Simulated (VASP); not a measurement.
The system is Nb2O5.

```
Nb O
1.0
     3.09110   -2.62631    0.00000
     3.09110    2.62631    0.00000
    -2.80016    0.00000    5.13074
Nb O
2 5
Direct
  0.15030 0.22909 0.29506
  0.77091 0.84970 0.70494
  0.36268 0.79107 0.35373
  0.76211 0.88408 0.03605
  0.11592 0.23789 0.96395
  0.20893 0.63732 0.64627
  0.71714 0.28286 0.50000
```

The cell comes from a database or a generator and needn't be the stable form of this composition.

```yaml
Program: VASP 6.6.1
Task: relaxation of cell and atoms
Functional: PBE
Dispersion: D3
Potentials_or_basis: VASP PAW PBE potentials, release 64 (Nb_sv, O)
Cutoff: 600 eV
k_mesh: 7 × 7 × 5
Occupations: fermi-dirac, width 0.05 eV
Spin: no spin polarisation
```

At the start: pressure -8.1 GPa; volume 11.90 Å³/atom.

Question: How do energy, volume and symmetry change on relaxing?

Answer: Over 23 steps the energy falls by 11.7 meV/atom and the volume is 11.40 Å³/atom (-4.2 %); space group C2 (No. 5, to 0.05 Å).

Step by step:
| step | energy change (eV) | largest force (eV/Å) | pressure (GPa) | volume (Å³) |
| --- | --- | --- | --- | --- |
| 1 | 0.0000 | 0.6571 | -8.11 | 83.30 |
| 2 | 0.3316 | 2.6313 | 20.21 | 76.25 |
| 3 | -0.0760 | 0.2964 | -0.78 | 81.06 |
| 4 | -0.0760 | 0.3146 | -0.61 | 81.01 |
| 5 | -0.0743 | 0.5555 | 0.46 | 80.34 |
| 6 | -0.0798 | 0.1109 | -0.13 | 80.71 |
| 7 | -0.0807 | 0.0446 | 0.01 | 80.54 |
| 8 | -0.0807 | 0.0402 | 0.00 | 80.56 |
| 9 | -0.0809 | 0.0198 | -0.10 | 80.53 |
| 10 | -0.0810 | 0.0320 | -0.24 | 80.49 |
| 11 | -0.0812 | 0.0284 | -0.15 | 80.43 |
| 12 | -0.0812 | 0.0413 | 0.05 | 80.32 |
| 13 | -0.0814 | 0.0425 | 0.05 | 80.26 |
| 14 | -0.0816 | 0.0487 | 0.06 | 80.09 |
| 15 | -0.0818 | 0.0319 | -0.05 | 80.06 |
| 16 | -0.0819 | 0.0354 | -0.21 | 80.03 |
| 17 | -0.0820 | 0.0282 | -0.14 | 79.96 |
| 18 | -0.0821 | 0.0306 | -0.03 | 79.85 |
| 19 | -0.0822 | 0.0165 | -0.01 | 79.83 |
| 20 | -0.0822 | 0.0258 | 0.01 | 79.81 |
| 21 | -0.0822 | 0.0113 | 0.02 | 79.80 |
| 22 | -0.0822 | 0.0113 | 0.02 | 79.80 |
| 23 | -0.0822 | 0.0055 | -0.03 | 79.81 |

Final structure:
```
Nb O
1.0
     3.04669   -2.58286    0.00692
     3.04669    2.58286    0.00692
    -2.74859    0.00000    5.06453
Nb O
2 5
Direct
  0.14987 0.23025 0.29406
  0.76975 0.85013 0.70594
  0.36341 0.78938 0.35208
  0.76114 0.88550 0.03732
  0.11450 0.23886 0.96268
  0.21062 0.63659 0.64792
  0.71870 0.28130 0.50000
```

The PBE+D3 cell relaxation behind this (7 atoms in its input) needed 32 min of wall time on one MPI rank of Intel Xeon Platinum 8488C (Sapphire Rapids). Launch command: `mpirun -np 1 vasp_std > vasp.out`. The host was shared, so the time is rough.
